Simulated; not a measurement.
## CaTi2O4, a database entry at a rescaled volume

```yaml
crystal:
  lattice:
    - [-4.83289, 0.00000, 1.55813]
    - [0.00000, -9.91322, 0.00000]
    - [4.83289, 0.00000, 1.55813]
  atoms:
    - { symbol: Ti, position: [0.87400, 0.93500, 0.12600] }
    - { symbol: Ti, position: [0.12600, 0.06500, 0.87400] }
    - { symbol: Ti, position: [0.87400, 0.56500, 0.12600] }
    - { symbol: Ti, position: [0.12600, 0.43500, 0.87400] }
    - { symbol: Ca, position: [0.61600, 0.75000, 0.38400] }
    - { symbol: Ca, position: [0.38400, 0.25000, 0.61600] }
    - { symbol: O, position: [0.50000, 0.00000, 0.50000] }
    - { symbol: O, position: [0.50000, 0.50000, 0.50000] }
    - { symbol: O, position: [0.94000, 0.75000, 0.06000] }
    - { symbol: O, position: [0.06000, 0.25000, 0.94000] }
    - { symbol: O, position: [0.76400, 0.10000, 0.23600] }
    - { symbol: O, position: [0.23600, 0.90000, 0.76400] }
    - { symbol: O, position: [0.76400, 0.40000, 0.23600] }
    - { symbol: O, position: [0.23600, 0.60000, 0.76400] }
```

Method: PBE, no spin polarisation; PAW, plane waves to 420 eV, 8×3×8 Γ-centred mesh, methfessel-paxton occupations (width 0.0832 eV), atoms fixed.

Task: What do density and ELF say about some of the short contacts?

Result: Ti–O at 1.94 Å: least valence density 0.71 e/Å³ and ELF 0.19 there. Ca–O at 2.31 Å: least valence density 0.31 e/Å³ and ELF 0.10 there. Both are smooth PAW fields, read partly inside the augmentation spheres.

Task: Where is the largest force?

Result: The largest is on O11 (and as large on other atoms): 1.55 eV/Å, components (-0.24, -1.53, 0.00). It makes 138° with the line to a nearest neighbour, Ti1 at 1.95 Å, pointing away from it.

Task: What happens at the Fermi level?

Result: It is a metal, with about 4.6 states/eV a cell as the mean within 0.25 eV of the Fermi level, mostly Ti d (87 %).

Task: What is the formation energy?

Result: -2.92 eV an atom against the elements' usual phases (free molecules for gases, crystals otherwise, with no correction for O₂ or N₂), so it is bound against them; other compounds may still compete. Relaxing would lower it.

Task: Is the cell too large or too small?

Result: The pressure is 7.1 GPa (compression positive), so with the atoms held at these fractions the cell would first expand; the forces are large, so a full relaxation may end otherwise. The principal stresses 2.4, 7.3, 11.6 GPa differ, so its shape would change too.

Origin: a database entry at a rescaled volume. Caveats: many states at the Fermi level without spin polarisation, so a magnetic state may lie lower; correlation that this level lacks may open a gap in such a compound; atoms or cell far from equilibrium.

The run behind this (14 atoms in its input) took 51 s (wall time) on one thread (processor not recorded). The program was a development build.
